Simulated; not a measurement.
SiO2: a vibration from a frozen displacement

Level of theory: DFT PBE, scalar-relativistic, plane waves, PAW. Cutoff 420 eV, Γ-centred 6×6×6 k-points, Gaussian smearing of 0.05 eV. No spin polarisation. Energies are free energies at this smearing, counted from the undisturbed cell; pressure is positive in compression.

The starting cell (relaxed at this level; this form isn't the usual structure):

```xyz
6
Lattice="-2.5134 2.5134 3.6894 2.5134 -2.5134 3.6894 2.5134 2.5134 -3.6894" Properties=species:S:1:pos:R:3 pbc="T T T"
Si    0.0000    0.0000    0.0000
Si    0.0000    2.5134    1.8447
O     1.2567    2.9759    2.7670
O     0.4625    1.2567    0.9223
O    -1.2567    2.0509    2.7670
O    -0.4625    3.7701    0.9223
```

Every O atom is moved by x along the Cartesian unit vector (0.707, -0.707, 0.000); the cell and all other atoms stay fixed. The cell's volume is 93.22 Å³; the moved atoms weigh 63.996 u together and the others 56.170 u. Some rows repeat others by symmetry and weren't run.

```csv
x (Å),ΔE (meV/cell),total force on the moved atoms along the move (eV/Å),pressure (GPa)
-0.5000,9093.87,38.3420,35.1078
-0.4375,6863.27,33.0196,27.2731
-0.3750,4966.36,27.6965,20.2562
-0.3125,3397.91,22.5283,14.1780
-0.2500,2145.35,17.5961,9.1245
-0.1875,1193.04,12.9191,5.1533
-0.1250,525.68,8.4704,2.3006
-0.0625,130.72,4.1906,0.5842
0.0000,0.00,0.0000,0.0118
0.0625,130.72,-4.1906,0.5842
0.1250,525.68,-8.4704,2.3006
0.1875,1193.04,-12.9191,5.1533
0.2500,2145.35,-17.5961,9.1245
0.3125,3397.91,-22.5283,14.1780
0.3750,4966.36,-27.6965,20.2562
0.4375,6863.27,-33.0196,27.2731
0.5000,9093.87,-38.3420,35.1078
```

Task: What frequency belongs to this motion?

Result: The force constant is k = −dF/dx = 67.050 eV/Å², from the parabola through x = -0.0625, 0 and 0.0625. In every cell the moved atoms swing against the rest, so the mass is μ = m₁m₂/(m₁ + m₂) = 29.914 u, and ν̃ = 521.5 cm⁻¹ × √(|k|/μ) = 781 cm⁻¹. The pattern needn't be a normal mode: ν̃² is then a weighted mean of the squared nonzero frequencies at the zone centre of this cell, taken without macroscopic field, so it lies between the lowest and the highest of them.

Task: How far does the harmonic law reach?

Result: At x = -0.500 Å, kx²/2 = 8381.20 meV against the computed 9093.87 meV (+8.5 %): the well stiffens in this direction at large amplitude.

Task: The pressure changes with x². What does that say about the frequency under compression?

Result: With E = k(V)x²/2, k ∝ V^(−2γ) and x scaling with the cell as V^(1/3), P − P0 = −∂E/∂V = (2γ − 2/3) ΔE/V. At x = 0.1250 Å, V(P − P0) = 93.22 × 2.28876 / 160.2 eV = 1331.74 meV and ΔE = 525.68 meV, so γ = 1/3 + V(P − P0)/(2ΔE) = 1.60. This is the Grüneisen parameter of the motion under uniform scaling of the cell: shrinking the cell evenly by 1 % in volume raises the frequency by about 1.60 %.

Time and hardware: 9 of the runs behind this (PBE single point; inputs of 6 atoms) needed 4.7 to 15 s of wall time each (median 11 s), on one thread of Arm Neoverse V2. Launch command: `dft run input.yaml --threads 1 --pin off --max-ram 2560MiB --backend cpu --events-out ev --progress --plain --runs-dir out`. The hosts were shared with other jobs. The program was a development build.
